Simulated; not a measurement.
As (R-3m): from strained cells to moduli

```
CELL_PARAMETERS angstrom
1.79459 1.03611 5.07198
-1.79459 1.03611 5.07198
0.00000 -2.07221 5.07198
ATOMIC_POSITIONS crystal
As 0.78848 0.78848 0.78848
As 0.21152 0.21152 0.21152
```

Level of theory, where no other is named: r²SCAN, all-electron LAPW, scalar-relativistic. k mesh 8×8×8, strains of ±0.005, fixed occupations, basis error target 1 meV/atom. The cell was relaxed by PAW under this functional, which moved its volume by +31 % from the database entry's.

The cell is trigonal and carries a residual pressure of 0.07 GPa at this level. Each strain component that symmetry leaves independent is applied at ±0.005, the ions relax wherever a strain frees them, and the stress (tension positive, GPa) is read. Shears are engineering strains, γ = 2ε.

```json
{"strain": "xx", "size": "-0.005", "σxx": "-0.6864", "σyy": "-0.2001", "σzz": "-0.0577", "σyz": "0.0096", "σxz": "0.0000", "σxy": "0.0000"}
{"strain": "xx", "size": "+0.005", "σxx": "0.4732", "σyy": "0.0087", "σzz": "0.0163", "σyz": "-0.0095", "σxz": "0.0000", "σxy": "0.0000"}
{"strain": "zz", "size": "-0.005", "σxx": "-0.1343", "σyy": "-0.1343", "σzz": "-0.0552", "σyz": "0.0000", "σxz": "0.0000", "σxy": "0.0000"}
{"strain": "zz", "size": "+0.005", "σxx": "-0.0594", "σyy": "-0.0594", "σzz": "0.0122", "σyz": "0.0000", "σxz": "0.0000", "σxy": "0.0000"}
{"strain": "yz", "size": "-0.005", "σxx": "-0.0860", "σyy": "-0.1049", "σzz": "-0.0209", "σyz": "-0.0102", "σxz": "0.0000", "σxy": "0.0000"}
{"strain": "yz", "size": "+0.005", "σxx": "-0.1050", "σyy": "-0.0858", "σzz": "-0.0209", "σyz": "0.0096", "σxz": "0.0000", "σxy": "0.0000"}
```

A central difference gives one constant, for example C11 ≈ (0.4732 − (-0.6864))/(0.01) = 116.0 GPa; the program then imposes the crystal's symmetry on the whole matrix.

(1) What are the independent elastic constants?

(2) Is the crystal stable against homogeneous strain?

(3) What moduli does a random aggregate of grains have?

(4) With the density of 4.397 g/cm³, how fast does sound travel, and what Debye temperature follows?

(5) How far do the constants move if PAW replaces LAPW in the same cell?

Answers

(1) C11 = 116.0, C12 = 20.9, C13 = 7.5, C14 = -1.9, C33 = 6.7, C44 = 2.0 GPa.

(2) The least eigenvalue of the 6×6 matrix is 1.9 GPa, so yes.

(3) Voigt and Reuss bounds: B from 6.7 to 34.5 and G from 3.7 to 23.8 GPa; their means are B = 20.6 and G = 13.8 GPa. Then E = 9BG/(3B + G) = 33.8 GPa, ν = (3B − 2G)/(6B + 2G) = 0.227 and B/G = 1.50, on the brittle side of Pugh's 1.75 (a rule of thumb, made for metals; it doesn't predict ductility here).

(4) 

```csv
direction,slow (m/s),middle (m/s),fast (m/s)
x,657,3291,5135
y,666,3288,5136
z,671,671,1238
```

The mean of v⁻³ over directions and branches gives v_m = 1114 m/s and θ_D = (ħ/k_B) v_m (6π²n)^(1/3) = 109 K, n being atoms per volume. Young's modulus spans 5 to 106 GPa over directions, and the universal anisotropy index is 31.27.

(5) 

```tsv
constant	LAPW (GPa)	PAW (GPa)	difference
C11	116.0	115.7	-0.3
C12	20.9	20.8	-0.1
C13	7.5	7.5	0.0
C14	-1.9	-1.9	0.0
C33	6.7	6.6	-0.1
C44	2.0	1.9	-0.1
```

Caveats: no dispersion correction, so the spacing and stiffness between layers or molecules are poor; the frozen-core PAW files of the compared runs were fitted under PBE, their cores solved anew for this functional.

Cost: of two timed runs behind this (r2SCAN elastic-constant; inputs of 2 atoms), the shorter took 4.3 min of wall time and the longer 10 min, on one thread of Intel Xeon Platinum 8488C (Sapphire Rapids). Launch command: `dft run input.yaml --threads 1 --pin off --max-ram 2560MiB --backend cpu --events-out ev --progress --plain --runs-dir out`. The hosts were shared, so the times are rough. The program was a development build.
